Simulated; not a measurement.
Input, command and steps of a relaxation.

```yaml
crystal:
  lattice:
    - [0.0, 2.179, 2.179]
    - [2.179, 0.0, 2.179]
    - [2.179, 2.179, 0.0]
  atoms:
    - { symbol: Si, position: [0.0, 0.0, 0.0] }
    - { symbol: C, position: [0.25, 0.25, 0.25] }
basis:
  ecutwfc: 420
kpoints:
  mp_grid: { grid: [10, 10, 10] }
hamiltonian:
  xc: pbe
scf:
  occupations: { method: gaussian, width: 0.02 }
output:
  forces: true
  stress: true
  eigenvalues: true
relax:
  adjacent_minimum: "off"
  f_tol: 0.005
  max_steps: 80
  cell: { stress_tol: 0.05 }
```

```bash
dft run input.yaml --threads 1 --pin off --max-ram 2560MiB --backend cpu --events-out ev --progress --plain --runs-dir out
```

All numbers below come from DFT PBE, scalar-relativistic, plane waves, PAW.

Of 6 frames 5 are shown, positions in Å and forces in eV/Å; the SCF threshold varies from step to step. Steps run on the plane waves of an earlier cell, with a Pulay correction in the pressure. The basis is chosen afresh for the last frame, the zero of the energies, and at times for earlier ones too; energy and pressure step there, also at an unchanged geometry.

```xyz
2
Lattice="0.0000 2.1790 2.1790 2.1790 0.0000 2.1790 2.1790 2.1790 0.0000" Properties=species:S:1:pos:R:3:forces:R:3 pbc="T T T" step=1 free_energy_over_end_meV_per_atom=1.58 pressure_GPa=3.27
Si    0.0000    0.0000    0.0000    0.0000    0.0000    0.0000
C     1.0895    1.0895    1.0895    0.0000    0.0000    0.0000
2
Lattice="0.0000 2.1847 2.1847 2.1847 0.0000 2.1847 2.1847 2.1847 0.0000" Properties=species:S:1:pos:R:3:forces:R:3 pbc="T T T" step=2 free_energy_over_end_meV_per_atom=0.52 pressure_GPa=1.52
Si    0.0000    0.0000    0.0000    0.0000    0.0000    0.0000
C     1.0923    1.0923    1.0923    0.0000    0.0000    0.0000
2
Lattice="0.0000 2.1896 2.1896 2.1896 0.0000 2.1896 2.1896 2.1896 0.0000" Properties=species:S:1:pos:R:3:forces:R:3 pbc="T T T" step=3 free_energy_over_end_meV_per_atom=0.31 pressure_GPa=0.03
Si    0.0000    0.0000    0.0000    0.0000    0.0000    0.0000
C     1.0948    1.0948    1.0948    0.0000    0.0000    0.0000
2
Lattice="0.0000 2.1896 2.1896 2.1896 0.0000 2.1896 2.1896 2.1896 0.0000" Properties=species:S:1:pos:R:3:forces:R:3 pbc="T T T" step=4 free_energy_over_end_meV_per_atom=0.00 pressure_GPa=0.08
Si    0.0000    0.0000    0.0000    0.0000    0.0000    0.0000
C     1.0948    1.0948    1.0948    0.0000    0.0000    0.0000
2
Lattice="0.0000 2.1899 2.1899 2.1899 0.0000 2.1899 2.1899 2.1899 0.0000" Properties=species:S:1:pos:R:3:forces:R:3 pbc="T T T" step=6 free_energy_over_end_meV_per_atom=0.00 pressure_GPa=0.00
Si    0.0000    0.0000    0.0000    0.0000    0.0000    0.0000
C     1.0949    1.0949    1.0949    0.0000    0.0000    0.0000
```

Time: 4.2 s on 1 thread of Intel(R) Xeon(R) 6975P-C (Granite Rapids) (shared host), peak memory 0.34 GiB.